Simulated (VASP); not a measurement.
**MoPd under changes of volume**

One of the cells (15.073 Å³/atom); the others are scaled copies at fixed shape and fractional positions:

```
CELL_PARAMETERS angstrom
2.76324 0.00000 0.00000
-1.38162 2.39303 0.00000
0.00000 0.00000 4.55882
ATOMIC_POSITIONS crystal
Pd 0.33333 0.66667 0.00000
Mo 0.66667 0.33333 0.50000
```

The cell comes from a database or a generator and needn't be the stable form of this composition.

* Program: VASP 6.6.1
* Functional: r2SCAN
* Potentials or basis: VASP PAW PBE potentials, release 64 (Pd, Mo_sv)
* Cutoff: 520 eV
* k mesh: 10 × 10 × 6
* Occupations: fermi-dirac, width 0.05 eV
* Spin: no spin polarisation

```tsv
volume (Å³/atom)	energy over the lowest point (meV/atom)	pressure (GPa)
14.470	20.13	11.0
14.771	4.88	5.2
15.073	0.00	0.0
15.374	4.35	-4.6
15.676	?	?
```

Question: What does the run at 15.676 Å³/atom give?

Answer: Energy over the lowest point 16.92 meV/atom; pressure -8.7 GPa.

Worked out: A Birch-Murnaghan fit of order 2 (a polynomial in V^(-2/3)) to the other rows has its minimum at 15.08 Å³/atom with B0 = V·E''(V) = 247 GPa at fixed shape and positions, which overstates the stiffness. It gives 17.22 meV/atom at 15.676 Å³/atom, against the run's 16.92, and -dE/dV = -8.9 GPa, against -8.7.

Energies are extrapolated to zero smearing.

Caveats: the PAW data sets were made with another functional, which shifts forces and pressure a little.

Time and hardware: 5 timed runs behind this (r2SCAN equation of state; inputs of 2 atoms) needed 66 to 81 s of wall time each (median 73 s), on one MPI rank of Intel Xeon 6975P-C (Granite Rapids). Launch command: `mpirun -np 1 vasp_std > vasp.out`. The hosts were shared with other jobs.
